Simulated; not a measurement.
Input and command of a calculation (plane waves; scalar-relativistic PAW potentials unless the input names others):

```yaml
crystal:
  lattice:
    - [-1.6173266329, 1.6173266329, 2.5338794537]
    - [1.6173266329, -1.6173266329, 2.5338794537]
    - [1.6173266329, 1.6173266329, -2.5338794537]
  atoms:
    - { symbol: Sn, position: [0.0, 0.0, 0.0] }
basis:
  ecutwfc: 420
kpoints:
  mp_grid: { grid: [14, 14, 14] }
hamiltonian:
  xc: pbesol
  hubbard: { sites: [{ species: Sn, l: f, u_eff: 4.0 }] }
scf:
  occupations: { method: gaussian, width: 0.15 }
  max_iter: 60
output:
  forces: true
  eigenvalues: true
  stress: true
```

```bash
dft run input.yaml --threads 2 --pin off --max-ram 5120MiB --backend cpu --events-out ev --progress --plain --runs-dir out
```

What is wrong with this input?

The program refuses it, because of a U on a shell that isn't there (hamiltonian.hubbard: not typed → {"sites": [{"species": "Sn", "l": "f", "u_eff": 4.0}]}). Without that key it is accepted.

Abridged log:
```
Error: inconsistent input (hamiltonian.hubbard.sites[].l, hamiltonian.hubbard.sites[].shell): the file of Sn doesn't list 4f, and it can't be added: PBE doesn't bind the shell 4f of the free atom, whose level lies at +1.05 eV. Type an atom or ion with it (hamiltonian.pseudopotentials.projection_atoms), take another file or name another shell
```